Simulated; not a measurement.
# LaSi3Ru (I4mm): notebook, part 2 of 2

**6. Relaxation of cell and atoms, PBE, target pressure 20 GPa, at which the enthalpy is minimised**

Contents of input.yaml:

```yaml
crystal:
  lattice:
    - [-2.13272866, 2.13272866, 4.98223261]
    - [2.13272866, -2.13272866, 4.98223261]
    - [2.13272866, 2.13272866, -4.98223261]
  atoms:
    - { symbol: La, position: [0.99929371, 0.99929371, 0.0] }
    - { symbol: Ru, position: [0.65565031, 0.65565031, 0.0] }
    - { symbol: Si, position: [0.76066472, 0.26066472, 0.5] }
    - { symbol: Si, position: [0.26066472, 0.76066472, 0.5] }
    - { symbol: Si, position: [0.41772753, 0.41772753, 0.0] }
hamiltonian:
  xc: pbe
  pseudopotentials: { kind: paw }
kpoints:
  mp_grid: { grid: [9, 9, 9] }
scf:
  occupations: { method: fermi_dirac, width: 0.05 }
output:
  forces: true
  stress: true
  eigenvalues: true
relax:
  f_tol: 0.01
  max_steps: 40
  cell: { stress_tol: 0.05, p_target: 20.0 }
```

Potentials or basis: built-in PAW.

On the command line:

```sh
> dft run input.yaml --threads 2 --pin off --max-ram 5632MiB --backend cpu --events-out ev --progress --plain --runs-dir out
```

The log of the run:

```text
Warning: RAYON_NUM_THREADS=2 ignored (pool sized by the plan → 2); use --threads N
Engine: dft, aarch64-unknown-linux-gnu
Pseudopotentials: kind: paw
Pseudopotential: La, paw, valence charge 11, recommended cutoff 420 eV (normal), La.paw
Pseudopotential: Ru, paw, valence charge 16, recommended cutoff 420 eV (normal), Ru.paw
Pseudopotential: Si, paw, valence charge 4, recommended cutoff 420 eV (normal), Si.paw
Functional definition: PBE
  parameter kappa = 0.804
  parameter beta = 0.06672455060314922
  exchange = pbe_x(kappa = kappa, mu = beta*pi^2/3)
  correlation = pbe_c(beta = beta)
Crystal: 5 atoms, lattice volume = 90.647 Å³
Basis set: ecut = 420 eV, 1761 PW (Γ), exchange–correlation on 80×80×80 points (8 copies of the dense FFT grid, shifted against one another)
Bands: 25, of which v1, the nominal top of the filled ones, is band 20 counted from 1 (19 counted from 0)
Symmetry: 8 space group operations
Space group: I4mm (ITA 107), of the structure as read, at distance tolerance 4.5e-5 Å
k-points: 75 of 729 (time reversal used)
Non-local potential: La, projectors of the file, l = 0: 3, l = 1: 2, l = 2: 2, l = 3: 3
Non-local potential: Ru, projectors of the file, l = 0: 3, l = 1: 2, l = 2: 2, l = 3: 1
Non-local potential: Si, projectors of the file, l = 0: 2, l = 1: 2, l = 2: 2
PAW form: soft (Blöchl's): semilocal exchange-correlation on the pseudo side does not see the compensation charge
PAW one-centre angular grid: La, 590 points (default); XC on 64 Gauss nodes
PAW one-centre angular grid: Ru, 590 points (default); XC on 64 Gauss nodes
PAW one-centre angular grid: Si, 110 points (default); XC on 64 Gauss nodes
Initial density: superposition of atomic densities (neutral atoms: chi_scale 0, normalization atom), corrected by the library's trained network
Initial wavefunctions: pseudopotential atomic-orbital guess
Functional: x = pbe(κ = 0.804, μ = 0.2195149727645171), c = pbe(β = 0.06672455060314922)
SCF iter   1: F=—  HF=-14039.768724 eV  |F-HF|=—  |Δ(HF+E_count)|=         —  Δρ=3.65e-3  dr2=7.72e-3  ethr=1.77e-3  ⟨swp⟩=5.9  Hψ=8631  notcnv=0
preconditioner: auto → Kerker (q_TF=auto, 2.371 Å⁻¹)  [metal: Δε(μ)=0.014 eV  Ē_g=8.280 eV  σ=0.050 eV  W_gap=0.07  n_scr=14 (ndim 8)  ℏωp=21.0 eV  f_vac=0.000  D(μ)=1.86/eV (n_scr^D=10)]
SCF iter   2: F=—  HF=-14039.769749 eV  |F-HF|=—  |Δ(HF+E_count)|=   1.02e-3  Δρ=2.08e-3  dr2=2.65e-3  ethr=1.98e-5  ⟨swp⟩=2.3  Hψ=3538  notcnv=0
[... 79 lines left out ...]
SCF converged after 6 iterations
Free energy (F): -14039.152981 eV
Harris-Foulkes:  -14039.152981 eV  (|F-HF|=1.82e-12)
Internal energy: -14039.140044 eV  (E = F + TS)
E sigma→0 (E₀):  -14039.146512 eV
Entropy (-TS):   -0.012937 eV (-2.587 meV/atom)
Fermi energy:    14.675956 eV
--- Per-component energies (eV) ---
  E_band       = -78.413102
  E_kinetic    = 850.928175
  E_local      = -2440.569844  (includes V_loc(G=0)·N_el)
  E_nonlocal   = 518.362812
  E_hartree    = 914.112657
  E_xc         = -505.912866
  E_vxc        = -541.017892  (∫ρ·V_xc dr)
  E_paw        = -10416.770025  (= ΣΔE_a)
  E_vpaw       = -294.341569  (= ΣTr[D̂ρ^β])
  E_aug_tail   = -0.000165  (compensation charges beyond the density's cutoff)
  E_ewald      = -2959.290789
  E_smearing   = -0.012937  (= −TS)
  E_closure    = 0.000000  (closes the sum)
  Σ components = -14039.152981   (vs F -14039.152981, Δ=0.00e0)
--- Forces (eV/Å), atoms counted from 1 ---
  atom   1  La     0.00000000     0.00000000     0.00022867
  atom   2  Ru    -0.00000000     0.00000000    -0.00048262
  atom   3  Si     0.00000000    -0.00000000     0.00095700
  atom   4  Si    -0.00000000     0.00000000     0.00095700
  atom   5  Si     0.00000000    -0.00000000    -0.00166084
  max |Σ_I F_I| component: 7.92e-7 eV/Å
--- Stress (GPa, compression-positive) ---
       20.003829       0.000000       0.000000
        0.000000      20.003829      -0.000000
        0.000000      -0.000000      19.995265
  P = ⅓ Tr σ = 20.0010 GPa (200.010 kbar)
--- Band table (eV; the first three rows and the last of 75) ---
  k-point 0: bands = ["-57.4010", "-27.5359", "-27.5087", "-27.5087", "-17.0185", "-1.2204", "-0.8030", "-0.8030", "2.6816", "8.3173", "8.6380", "9.6841", "9.6841", "11.2508", "11.4083", "12.3974", "12.7117", "13.6720", "13.6720", "15.4771", "15.4771", "16.4621", "17.3500", "17.4730", "17.5365"]
  k-point 1: bands = ["-57.4009", "-27.5356", "-27.5097", "-27.5096", "-17.0101", "-1.2031", "-0.9104", "-0.8626", "2.9730", "8.0010", "8.2898", "9.4309", "10.0643", "11.5938", "12.0337", "12.2671", "12.5280", "13.7714", "13.8622", "14.3885", "15.3153", "16.5596", "17.4133", "17.4898", "17.5777"]
  k-point 2: bands = ["-57.4008", "-27.5350", "-27.5119", "-27.5118", "-16.9896", "-1.1986", "-1.0690", "-1.0085", "3.6727", "7.1448", "7.9918", "9.5409", "10.6583", "11.2645", "11.7656", "12.3930", "12.8315", "13.1212", "14.0704", "14.4331", "15.4368", "16.9144", "17.3485", "17.5354", "17.6119"]
  k-point 74: bands = ["-57.4009", "-27.5362", "-27.5097", "-27.5087", "-17.0093", "-1.5165", "-0.8970", "-0.8037", "3.9318", "7.1430", "8.0769", "10.0537", "10.2540", "10.5700", "12.2212", "12.3394", "12.5648", "13.0665", "14.9960", "15.8399", "15.9368", "16.6343", "16.6915", "17.1156", "17.6489"]
--- Relaxed structure (6 steps of the walk, 6 accepted, 1 SCFs on fresh bases) ---
  F+E_penalty+E_count = -14039.15298051 eV   max|allowed force component| = 1.661e-3 eV/Å   (the final SCF, on the basis selected at the relaxed cell)
  cell:  # Å, volume = 80.0914 Å³
    - [-2.037021035029942, 2.037021035029942, 4.8254146207829525]
    - [2.037021035029942, -2.037021035029942, 4.8254146207829525]
    - [2.037021035029942, 2.037021035029942, -4.8254146207829525]
  atoms:
    - { symbol: La, position: [1.0019230215624932, 1.0019230215624932, -1.553335426430227e-33] }
    - { symbol: Ru, position: [0.6513697698961537, 0.6513697698961537, -2.2518623516379726e-34] }
    - { symbol: Si, position: [0.7640402490874172, 0.2640402490874173, 0.5] }
    - { symbol: Si, position: [0.2640402490874173, 0.7640402490874172, 0.5] }
    - { symbol: Si, position: [0.4126277003665189, 0.4126277003665189, -3.056776179409802e-33] }
```

It took 94 s on 2 threads of Arm Neoverse V1, shared host; peak memory 0.48 GiB.

Results:

- Free energy: -14039.1530 eV
- Relaxed volume: 16.02 Å³/atom
- Relaxed cell: a = 5.620 Å, b = 5.620 Å, c = 5.620 Å, α = 137.50°, β = 137.50°, γ = 61.67°
- Space group after relaxing (to 0.05 Å): I4mm (No. 107)
- Energy change on relaxing (the enthalpy is what falls): +123.4 meV/atom
- Ionic steps: 7
- Pressure after relaxing: 20.0 GPa
- Band gap on the k mesh: none (metal or under the smearing width)

Step by step:
```
step  energy change (eV)  largest force (eV/Å)  volume (Å³)
   1              0.0000                0.0704        90.65
   2              0.8638                0.4789        78.37
   3              0.5783                0.2375        80.43
   4              0.5889                0.1218        80.32
   5              0.6128                0.0195        80.11
   6              0.6152                0.0012        80.09
   7              0.6171                0.0017        80.09
```

Final structure:
```
La Ru Si
1.0
    -2.03702    2.03702    4.82541
     2.03702   -2.03702    4.82541
     2.03702    2.03702   -4.82541
La Ru Si
1 1 3
Direct
  0.00192 0.00192 0.00000
  0.65137 0.65137 0.00000
  0.76404 0.26404 0.50000
  0.26404 0.76404 0.50000
  0.41263 0.41263 0.00000
```

Levels at points of the mesh, in eV from the Fermi level:
```
           k point  band 16  band 17  band 18  band 19  band 20  band 21  band 22  band 23  band 24  band 25
(0.00, 0.00, 0.00)    -2.28    -1.96    -1.00    -1.00     0.80     0.80     1.79     2.67     2.80     2.86
```

Caveat: the plane-wave basis is chosen anew once the cell has moved, so the energies of steps on either side of that aren't comparable. The run has no spin-orbit coupling, so splittings on La are missing.

**7. Relaxation of cell and atoms, PBE, target pressure 30 GPa, at which the enthalpy is minimised**

input.yaml: that of step 6 with these lines changed.

```diff
@@ -22,2 +22,6 @@
   eigenvalues: true
+  write_density: true
+  write_potential: true
+  elf: true
+  volumetric_format: npy
 relax:
@@ -25,2 +29,2 @@
   max_steps: 40
-  cell: { stress_tol: 0.05, p_target: 20.0 }
+  cell: { stress_tol: 0.05, p_target: 30.0 }
```

On the command line:

```sh
> dft run input.yaml --threads 2 --pin off --max-ram 5632MiB --backend cpu --events-out ev --progress --plain --runs-dir out
```

It took 2 min on 2 threads of Arm Neoverse V1, shared host; peak memory 0.49 GiB.

Results (log left out):

```yaml
Free_energy: -14038.5871 eV
Relaxed_volume: 15.29 Å³/atom
Relaxed_cell: a = 5.548 Å, b = 5.548 Å, c = 5.548 Å, α = 137.72°, β = 137.72°, γ = 61.33°
Space_group_after_relaxing_to_0.05_Å: I4mm (No. 107)
Energy_change_on_relaxing_the_enthalpy_is_what_falls: +236.6 meV/atom
Ionic_steps: 8
Pressure_after_relaxing: 30.0 GPa
Band_gap_on_the_k_mesh: none (metal or under the smearing width)
```

The path:
```
step  energy change (eV)  largest force (eV/Å)  volume (Å³)
   1              0.0000                0.0704        90.65
   2              0.9090                0.5836        78.16
   3              1.2859                0.7210        76.03
   4              1.2160                0.1736        76.26
   5              1.1810                0.0125        76.43
   6              1.1819                0.0070        76.43
   7              1.1803                0.0008        76.44
   8              1.1829                0.0008        76.44
```

Final structure:
```
CELL_PARAMETERS angstrom
-2.00104 2.00104 4.77243
2.00104 -2.00104 4.77243
2.00104 2.00104 -4.77243
ATOMIC_POSITIONS crystal
La 0.00246 0.00246 0.00000
Ru 0.64990 0.64990 0.00000
Si 0.76510 0.26510 0.50000
Si 0.26510 0.76510 0.50000
Si 0.41144 0.41144 0.00000
```

Levels at points of the mesh, in eV from the Fermi level:
```csv
k point,band 18,band 19,band 20,band 21,band 22,band 23
"(0.00, 0.00, 0.00)",-1.10,-1.10,0.90,0.90,1.84,2.75
```

Caveat: the volume moved by over 15 %; the plane-wave basis is chosen anew once the cell has moved, so the energies of steps on either side of that aren't comparable.

**8. Summary**

```tsv
cell	target pressure (GPa)	gap on the mesh (eV)	pressure (GPa)	largest force (eV/Å)
relaxed	0	none	0.0	0.01
relaxed to 2 GPa	2	none	2.0	-
relaxed to 5 GPa	5	none	5.0	0.01
relaxed to 10 GPa	10	none	10.0	-
relaxed to 20 GPa	20	none	20.0	-
relaxed to 30 GPa	30	none	30.0	-
```

Alike in all rows: task relaxation of cell and atoms; level PBE; potentials or basis built-in PAW; no spin polarisation; k mesh 9 × 9 × 9; cutoff (eV) 420; smearing fermi-dirac 0.05 eV.

Caveats: the plane-wave basis is chosen anew once the cell has moved, so the energies of steps on either side of that aren't comparable; the volume moved by over 15 % (some runs).

Absolute energies hang on the potentials; compare differences alone.
